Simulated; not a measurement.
A crystal relaxed with r2SCAN has space group Cmcm (No. 63) and a = 6.641 Å, b = 14.324 Å, c = 7.165 Å.

```tsv
atom	site	x	y	z
Xx	4c	0.0000	0.7599	0.2500
Xx	4c	0.5000	0.9414	0.2500
Sb	4c	0.5000	0.5890	0.2500
F	16h	0.7230	0.6153	0.0510
F	4c	0.5000	0.7263	0.2500
```

r2SCAN gives an indirect gap of 5.39 eV, from Γ to T–Y (0.56 of the way from T); the least direct gap is 5.46 eV at T–Y (0.60 of the way from T). The HSE06 gap is indirect, 6.17 eV (Γ to T–Y (0.56 of the way from T)), below the direct gap of 6.24 eV at T–Y (0.60 of the way from T). PBE gives an indirect gap of 4.90 eV, from Γ to T–Y (0.60 of the way from T); the least direct gap is 4.97 eV at T–Y (0.60 of the way from T). Meshes: r2SCAN 4×4×4, HSE06 4×4×2, PBE 4×4×4. r2SCAN's ε∞ is 2.5, 2.3 and 2.5 along x, y and z.

Question: Which element is Xx?
A. Na
B. Rb
C. Cs
D. K

Answer: C. Xx is Cs: Cs2SbF5 (Cmcm) from a database of computed structures. Cs has 12 F at 3.12–3.59 Å; Cs has 9 F at 2.95–3.41 Å; Sb has 5 F at 1.97–2.09 Å; F has 1 Sb at 2.09 Å and 4 Cs at 2.95–3.41 Å; F has 1 Sb at 1.97 Å and 5 Cs at 3.08–3.59 Å.

The values are computed, spin-unpolarised, and not measurements.

No spin-orbit coupling is included; it can move band edges with weight on the heavy atoms by tenths of an eV.

Where an edge lies off the special points, it is a point of the mesh or the k point where a search put PBE's edge or least direct gap, reused for the other functionals, whose own edges may lie a little apart.

The meshes of the hybrids are coarse, so their gaps aren't converged to the digits shown.

For a response run the program warns that the ground state's bands aren't all converged, so ε∞ carries an extra error.

Cost: 7 timed runs behind this (inputs of 16 atoms) took 8.8 s to 3.3 min of wall time each (median 1.8 min), on one NVIDIA H100 GPU, with 2 threads of AMD EPYC 7R13 (Zen 3). Of these: r2SCAN single point, 8.8 s; PBE band structure, 21 s; r2SCAN relaxation, 44 s; PBE relaxation, 1.9 min; HSE06 single point, 3.3 min. Each time covers all that its run computed. The hosts were shared, so the times are rough. The program was a development build.
